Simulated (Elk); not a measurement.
# Ti L2,3-edge absorption of TiAu

```xyz
2
Lattice="3.2540 0.0000 0.0000 0.0000 3.2540 0.0000 0.0000 0.0000 3.2540" Properties=species:S:1:pos:R:3 pbc="T T T"
Ti    1.6270    1.6270    1.6270
Au    0.0000    0.0000    0.0000
```

Atom numbers follow the list: Ti1, Au2.

The cell is COD entry 1510312, as deposited and not checked against the literature; nothing was relaxed.

Spin polarisation is left out, and whether a magnetic state lies lower isn't shown here.

Method: Elk 11.2.3 with local patches, DFT, PBE, all-electron APW+lo, Dirac cores, scalar-relativistic bands with second-variational spin-orbit coupling.

The runs use a Γ-centred 9×9×9 k mesh, Fermi–Dirac smearing of 0.272 eV, R·Kmax = 8 on the mean sphere radius, lmax = 10, no spin polarisation; no run of a second program bears this one out, and levels, gaps and moments can depend on Elk's basis and start; Elk's second-variational spin–orbit coupling lacks p1/2 local orbitals, so p splittings of heavy atoms come out low, by 10 to 20 %.

The Ti 2p shell is put among the bands by a local orbital, and Im ε is summed over dipole transitions between independent particles: no core hole and no many-body shifts, Lorentzian width 0.27 eV, then smoothed by a Gaussian of σ = 0.45 eV. The mean is that of the xx, yy and zz components. Energies count from the threshold (the core level to the lowest empty state), 437 eV on the Kohn–Sham scale; measured edges lie higher. Transitions from the deeper spin–orbit partner start 5.7 eV higher, and overlap the range shown. Heights depend on the basis, and the smearing of the occupations adds weight just under the threshold. Peak positions grow less certain, by 1 to 2 eV, past some 12 eV over an onset, and fine ripples come from the finite k mesh.

Intensity scaled to 100 at the maximum of the mean:

```csv
E − threshold (eV),mean
-1.4,7
-0.8,15
-0.3,35
0.3,63
0.8,84
1.4,98
1.9,95
2.5,70
3.0,50
3.6,37
4.1,28
4.7,25
5.2,31
5.8,44
6.3,54
6.9,60
7.4,63
8.0,54
8.5,39
9.1,31
9.6,25
10.2,21
10.7,20
11.3,20
11.8,18
12.4,18
12.9,18
13.5,19
14.0,19
14.6,18
15.1,17
15.7,15
16.2,12
16.8,11
17.3,11
17.9,12
```

(1) List the distinct peaks of the mean spectrum (prominence of 5 units or more within this range), on the full energy grid.

Answers

(1) 1.7 eV (100), 7.4 eV (63).

Run time: the Elk run behind this (2 atoms in its input) took 13 min of wall time on one thread (processor not recorded).
